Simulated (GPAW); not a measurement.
# GaP (F-43m) in GPAW: notebook, part 2 of 2

GPAW 26.7.0.

### 4 Band structure, PBEsol

File run.py:

```python
from ase.dft.bandgap import bandgap
from ase.io import read, write
from ase.units import GPa
from gpaw import GPAW, PW, setup_paths

setup_paths.insert(0, '.')

atoms = read('GaP.xyz')

calc = GPAW(mode=PW(600),
            xc='PBEsol',
            kpts={'size': (6, 6, 6), 'gamma': True},
            occupations={'name': 'fermi-dirac', 'width': 0.05},
            nbands=11,
            convergence={'density': 1e-05, 'energy': 1e-05},
            maxiter=150,
            txt='gpaw.txt')
atoms.calc = calc
energy = atoms.get_potential_energy()
forces = atoms.get_forces()
stress = atoms.get_stress()
calc.write('gs.gpw')
write('result.traj', atoms)
print(f'Energy: {energy:.6f} eV')
print('Forces (eV/A):')
print(forces.round(4))
print('Stress (GPa):', (stress / GPa).round(3))
print('Fermi level:', round(calc.get_fermi_level(), 4), 'eV')
print(f'Gap: {bandgap(calc)[0]:.4f} eV, direct: {bandgap(calc, direct=True)[0]:.4f} eV')

path = atoms.cell.bandpath('GXWKGLUWLK,UX', npoints=60, eps=1e-4)
bs_calc = calc.fixed_density(kpts=path, symmetry='off', nbands=21,
                             convergence={'bands': 'CBM+6.0', 'eigenstates': 1e-6}, txt='bands.txt')
bs = bs_calc.band_structure()
bs.write('bs.json')
print(f'Gap on the path: {bandgap(bs_calc)[0]:.4f} eV')
```

File GaP.xyz:

```xyz
2
Lattice="0.0000000000 2.7252500000 2.7252500000 2.7252500000 0.0000000000 2.7252500000 2.7252500000 2.7252500000 0.0000000000" Properties=species:S:1:pos:R:3 pbc="T T T"
Ga     0.0000000000      0.0000000000      0.0000000000
P      4.0878750000      4.0878750000      4.0878750000
```

Potentials or basis: PAW data sets generated in the run's folder for this functional, pw.

Started as:

```sh
gpaw-setup -f PBEsol Ga P
OMP_NUM_THREADS=1 python run.py
```

gpaw.txt:

```text
__  _  _
 | _ |_)|_||  |
 |__||  | ||/\| - 26.7.0

Input parameters:
  mode=PW(ecut=600.0),
  convergence={'density': 1e-05, 'energy': 1e-05},
  kpts=MonkhorstPack(size=(6, 6, 6), gamma=True),
  maxiter=150,
  nbands=11,
  occupations=Occupations(name='fermi-dirac', width=0.05),
  xc=XC(name='PBEsol')

Diagonalizing LCAO Hamiltonian
Converting LCAO to pw mode

                    P

       Ga

Atoms  # Å, Bohr magnetons
|   | symbol |        x |        y |        z |    initial magnetic moments |
|---|--------|----------|----------|----------|-----------------------------|
| 0 |     Ga | 0.000000 | 0.000000 | 0.000000 | ( 0.0000,  0.0000,  0.0000) |
| 1 |      P | 4.087875 | 4.087875 | 4.087875 | ( 0.0000,  0.0000,  0.0000) |

Unit cell  # Å
| periodic |        x |        y |        z |  lengths |    angles |
|----------|----------|----------|----------|----------|-----------|
|      yes | 0.000000 | 2.725250 | 2.725250 | 3.854086 | 60.000000 |
|      yes | 2.725250 | 0.000000 | 2.725250 | 3.854086 | 60.000000 |
|      yes | 2.725250 | 2.725250 | 0.000000 | 3.854086 | 60.000000 |

Number of symmetries: 24
Symmetry operations  # r_c * U_cc + t_c -> r_c
|    | kind |            matrix            |
|----|------|------------------------------|
|  0 |  E   |  1, 0, 0,  0, 1, 0,  0, 0, 1 |
|  1 |  σ   |  1, 0, 0,  0, 0, 1,  0, 1, 0 |
|  2 |  σ   |  1, 0,-1,  0, 1,-1,  0, 0,-1 |
|  3 |  C3  |  1, 0,-1,  0, 0,-1,  0, 1,-1 |
|  4 |  C3  |  1,-1, 0,  0,-1, 1,  0,-1, 0 |
|  5 |  σ   |  1,-1, 0,  0,-1, 0,  0,-1, 1 |
|  6 |  σ   |  0, 1, 0,  1, 0, 0,  0, 0, 1 |
|  7 |  C3  |  0, 1, 0,  0, 0, 1,  1, 0, 0 |
|  8 |  C2  |  0, 1,-1,  1, 0,-1,  0, 0,-1 |
|  9 |  S4  |  0, 1,-1,  0, 0,-1,  1, 0,-1 |
| 10 |  C3  |  0, 0, 1,  1, 0, 0,  0, 1, 0 |
| 11 |  σ   |  0, 0, 1,  0, 1, 0,  1, 0, 0 |
| 12 |  S4  |  0, 0,-1,  1, 0,-1,  0, 1,-1 |
| 13 |  C3  |  0, 0,-1,  0, 1,-1,  1, 0,-1 |
| 14 |  S4  |  0,-1, 1,  1,-1, 0,  0,-1, 0 |
| 15 |  C2  |  0,-1, 1,  0,-1, 0,  1,-1, 0 |
| 16 |  C3  |  0,-1, 0,  1,-1, 0,  0,-1, 1 |
| 17 |  S4  |  0,-1, 0,  0,-1, 1,  1,-1, 0 |
| 18 |  S4  | -1, 1, 0, -1, 0, 1, -1, 0, 0 |
| 19 |  C3  | -1, 1, 0, -1, 0, 0, -1, 0, 1 |
| 20 |  C3  | -1, 0, 1, -1, 1, 0, -1, 0, 0 |
| 21 |  S4  | -1, 0, 1, -1, 0, 0, -1, 1, 0 |
| 22 |  σ   | -1, 0, 0, -1, 1, 0, -1, 0, 1 |
| 23 |  C2  | -1, 0, 0, -1, 0, 1, -1, 1, 0 |

BZ-sampling:
  Number of BZ points: 216
  Number of IBZ points: 16

  Monkhorst-Pack size: [6, 6, 6]
  Monkhorst-Pack shift: [0.08333333333333333, 0.08333333333333333, 0.08333333333333333]

K-points  # in reciprocal-cell coordinates
[... 66 lines left out ...]
    valence: 5
    core:    10
    charge:  0.0  # [|e|]
    compensation charges:
      type: gauss
      rc: 0.30  # [Å]
      lmax: 2
    cutoffs:
      filter: 1.69  # [Å]
      core: 1.81  # [Å]
    projectors
    | kind |    occ | energy [eV] | rcut [Å] |
    |------|--------|-------------|----------|
    |   3s |  2.000 |     -13.916 |    0.953 |
    |   3p |  3.000 |      -5.479 |    0.953 |
    |    s |        |      13.296 |    0.953 |
    |    p |        |      21.732 |    0.953 |
    |    d |        |       0.000 |    0.953 |

    Using partial waves for P as LCAO basis

Reference energy: -62131.327136  # eV

eigensolver:
  PPCG
  Converge bands: occupied
  niter=2

density mixing:
  MSR1-Mixer
  Pratt-step length: 0.05
  Maximum mixing coefficient: 0.75
  Old densities: 10
  SVD Regularization: 0.005
  Good broyden scale: 1.0
  Trust region scale: 1.0
  Backstep threshold: 4.0
  History deletion threshold: 6.0
  Fourier metric: weight=20.0, sigma=0.015

occupation numbers:
  Fermi-Dirac:
    width: 0.0500  # eV

poisson solver:
  ecut: 4800.0  # eV

xc functional:
  name: PBEsol with 2 nearest neighbor stencil

convergence criteria:
[... 6 lines left out ...]
|iter     | |      energy | eigst |  dens |
|---------|-|-------------|-------|-------|
|iter:   1| |   -9.998800 | -0.28 |       |
|iter:   2| |   -9.965669 | -2.36 | -0.85 |
|iter:   3| |   -9.810204 | -1.94 | -0.88 |
|iter:   4| |   -9.809593 | -3.44 | -1.54 |
|iter:   5| |   -9.809691 | -4.45 | -2.10 |
|iter:   6| |   -9.809718 | -5.76 | -2.81 |
|iter:   7| |   -9.809718c| -7.35 | -3.86 |
|iter:   8| |   -9.809718c| -7.69c| -4.40 |
|iter:   9| |   -9.809718c| -8.72c| -5.32c|

Converged in 9 steps
Energy contributions relative to reference atoms: (reference = -62131.327136)

Energy contributions:
  Kinetic:          23.733868
  Coulomb:         -20.927250
  Zero:              0.010139
  External:          0.000000
  Xc:              -12.626475
  Entropy:          -0.000000
  Spinorbit:         0.000000
  ----------------------------
  Free energy:      -9.809718
  Extrapolated:     -9.809718

dipole moment: (-10.815909, -10.815909, -10.815909)  # |e|*Ang

Fermi level: 5.626
Eigenvalues  # (at kpt = [0.000, 0.000, 0.000])
| band index |      eig [eV] | occ [0-2] |
|------------|---------------|-----------|
|          0 |        -7.621 |     2.000 |
|          1 |         4.871 |     2.000 |
|          2 |         4.871 |     2.000 |
|          3 |         4.871 |     2.000 |
|          4 |         6.682 |     0.000 |
|          5 |         8.731 |     0.000 |
|          6 |         8.731 |     0.000 |
|          7 |         8.731 |     0.000 |
|          8 |        13.513 |     0.000 |
|          9 |        14.534 |     0.000 |
|         10 |        14.534 |     0.000 |

Gap: 1.523 eV
Transition (v -> c):
  (s=0, k=0, n=3, [0.00, 0.00, 0.00]) -> (s=0, k=12, n=4, [0.50, 0.50, 0.00])
Direct/indirect transitions are different
Direct gap: 1.811 eV
Transition at: (s=0, k=0, n=3, [0.00, 0.00, 0.00])

Forces  # eV/Ang
|        x |        y |        z |
|----------|----------|----------|
|  0.00000 | -0.00000 | -0.00000 |  # Ga   0
| -0.00000 | -0.00000 |  0.00000 |  # P    1

Stress tensor  # eV/Ang^3
|         x |         y |         z |
|-----------|-----------|-----------|
| -0.009808 |  0.000000 | -0.000000 |
|  0.000000 | -0.009808 | -0.000000 |
| -0.000000 | -0.000000 | -0.009808 |

# Writing to gs.gpw (mode='')
```

stdout:

```text
Energy: -9.809718 eV
Forces (eV/A):
[[ 0. -0. -0.]
 [-0. -0.  0.]]
Stress (GPa): [-1.571 -1.571 -1.571 -0.    -0.     0.   ]
Fermi level: 5.6261 eV
Gap: 1.5226 eV, direct: 1.8112 eV
Gap on the path: 1.4823 eV
```

Results:

```
Free energy             : -9.8097 eV
Pressure                : 1.6 GPa
Band gap on the k mesh  : 1.52 eV, indirect (least direct gap 1.81 eV)
Band gap along the path : 1.48 eV, indirect (least direct gap 1.81 eV)
```

Levels at the corners of the path, in eV from the valence-band top:
```
point  band 1  band 2  band 3  band 4  band 5  band 6  band 7  band 8
    Γ  -12.49    0.00    0.00    0.00    1.81    3.86    3.86    3.86
    X   -9.65   -6.77   -2.70   -2.70    1.52    1.74   10.58   10.58
    W   -9.58   -6.54   -3.64   -3.46    4.63    4.88    6.06    6.06
    K   -9.70   -6.55   -3.99   -2.27    2.09    4.76    8.21    8.23
    Γ  -12.49    0.00    0.00    0.00    1.81    3.86    3.86    3.86
    L  -10.55   -6.66   -1.12   -1.12    1.63    4.67    4.67    8.12
    U   -9.70   -6.55   -3.99   -2.27    2.09    4.76    8.21    8.23
    W   -9.58   -6.54   -3.64   -3.46    4.63    4.88    6.06    6.06
    L  -10.55   -6.66   -1.12   -1.12    1.63    4.67    4.67    8.12
    K   -9.70   -6.55   -3.99   -2.27    2.09    4.76    8.21    8.23
    U   -9.70   -6.55   -3.99   -2.27    2.09    4.76    8.21    8.23
    X   -9.65   -6.77   -2.70   -2.70    1.52    1.74   10.58   10.58
```

### 5 Band structure, PBEsol, spin-orbit coupling, no magnetisation

Edit run.py of step 4 so:

```diff
@@ -1,5 +1,8 @@
+import numpy as np
+from ase import Atoms
 from ase.dft.bandgap import bandgap
-from ase.io import read, write
+from ase.io import write
 from ase.units import GPa
 from gpaw import GPAW, PW, setup_paths
+from gpaw.spinorbit import soc_eigenstates
 
@@ -7,3 +10,9 @@
 
-atoms = read('GaP.xyz')
+atoms = Atoms(['Ga', 'P'],
+              cell=[[0.0, 2.72525, 2.72525],
+                    [2.72525, 0.0, 2.72525],
+                    [2.72525, 2.72525, 0.0]],
+              scaled_positions=[[0.0, 0.0, 0.0],
+                                [0.75, 0.75, 0.75]],
+              pbc=True)
 
@@ -36 +45,7 @@
 print(f'Gap on the path: {bandgap(bs_calc)[0]:.4f} eV')
+
+soc = soc_eigenstates(bs_calc, theta=0, phi=0)
+np.savetxt('soc_bands.dat', soc.eigenvalues(), fmt='%.4f')
+mesh = soc_eigenstates('gs.gpw', theta=0, phi=0)
+np.savetxt('soc_mesh.dat', mesh.eigenvalues(), fmt='%.4f')
+print('Fermi level with spin-orbit coupling:', round(mesh.fermi_level, 4), 'eV')
```

Started as:

```sh
gpaw-setup -f PBEsol Ga P
OMP_NUM_THREADS=1 python run.py
```

The run converged. Its results:

```
Free energy             : -9.8097 eV
Pressure                : 1.6 GPa
Band gap on the k mesh  : 1.49 eV, indirect (least direct gap 1.78 eV)
Band gap along the path : 1.45 eV, indirect (least direct gap 1.78 eV)
```

Levels at the corners of the path, in eV from the valence-band top:
```tsv
point	band 6	band 7	band 8	band 9	band 10	band 11
Γ	0.00	0.00	0.00	1.78	1.78	3.71
X	-2.74	-2.71	-2.71	1.49	1.49	1.71
W	-3.66	-3.51	-3.46	4.59	4.60	4.84
K	-4.01	-2.30	-2.30	2.06	2.07	4.73
Γ	0.00	0.00	0.00	1.78	1.78	3.71
L	-1.19	-1.11	-1.11	1.60	1.60	4.61
U	-4.01	-2.30	-2.30	2.06	2.07	4.73
W	-3.66	-3.51	-3.46	4.59	4.60	4.84
L	-1.19	-1.11	-1.11	1.60	1.60	4.61
K	-4.01	-2.30	-2.30	2.06	2.07	4.73
U	-4.01	-2.30	-2.30	2.06	2.07	4.73
X	-2.74	-2.71	-2.71	1.49	1.49	1.71
```

Caveat: spin-orbit coupling was added after a scalar SCF, so levels and gaps hold it while energy, forces, pressure and moments don't; this program's spin-orbit splittings come out too wide for heavy elements.

### 6 Overview

| task | level | potentials or basis | spin | k mesh | band path | band points | spin axis theta (degrees) | spin axis phi (degrees) | soc after scf | gap on the mesh (eV) | pressure (GPa) |
| --- | --- | --- | --- | --- | --- | --- | --- | --- | --- | --- | --- |
| equation of state | r2SCAN+D3(BJ) | GPAW PAW data sets (gpaw-data 1.2.1), pw | off | 8 × 8 × 8 | - | - | - | - | - | - | - |
| band structure | vdW-DF | GPAW PAW data sets (gpaw-data 1.2.1), pw | SOC, no magnetisation | 8 × 8 × 8 | GXWKGLUWLK,UX | 100 | 54.7 | 45 | second variation | 1.80 | - |
| band structure | PBEsol | PAW data sets generated in the run's folder for this functional, pw | off | 6 × 6 × 6 | GXWKGLUWLK,UX | 60 | - | - | - | 1.52 | 1.6 |
| band structure | PBEsol | PAW data sets generated in the run's folder for this functional, pw | SOC, no magnetisation | 6 × 6 × 6 | GXWKGLUWLK,UX | 60 | 0 | 0 | second variation | 1.49 | 1.6 |

Alike in all rows: cell as given; cutoff (eV) 600; smearing fermi-dirac 0.05 eV.

Caveats: the PAW data sets were made with another functional, which shifts forces and pressure a little (some runs); spin-orbit coupling was added after a scalar SCF, so levels and gaps hold it while energy, forces, pressure and moments don't (some runs); this program's spin-orbit splittings come out too wide for heavy elements (some runs).

Total energies depend on the potentials used, so only differences within one code and one set of settings carry meaning.

### 7 Against experiment

Step 3. Measured gap of GaP: 2.34 eV (indirect; 10 K; quoted in “Stacking defects in GaP nanowires: Electronic structure and optical properties”, 2018, arxiv:1810.01194). This calculation gives 1.75 eV (-0.59 eV). The value is that of vdW-DF, without temperature or zero-point motion.

Step 4. Against the measured gap of GaP, 2.34 eV (indirect; 10 K; quoted in “Stacking defects in GaP nanowires: Electronic structure and optical properties”, 2018, arxiv:1810.01194), the calculated 1.48 eV is off by -0.86 eV. Spin-orbit coupling on Ga is left out. The value is that of PBEsol, without temperature or zero-point motion. Semilocal functionals fall short of measured gaps as a rule.

Step 5. Against the measured gap of GaP, 2.34 eV (indirect; 10 K; quoted in “Stacking defects in GaP nanowires: Electronic structure and optical properties”, 2018, arxiv:1810.01194), the calculated 1.45 eV is off by -0.89 eV. The value is that of PBEsol, without temperature or zero-point motion. Semilocal functionals fall short of measured gaps as a rule.
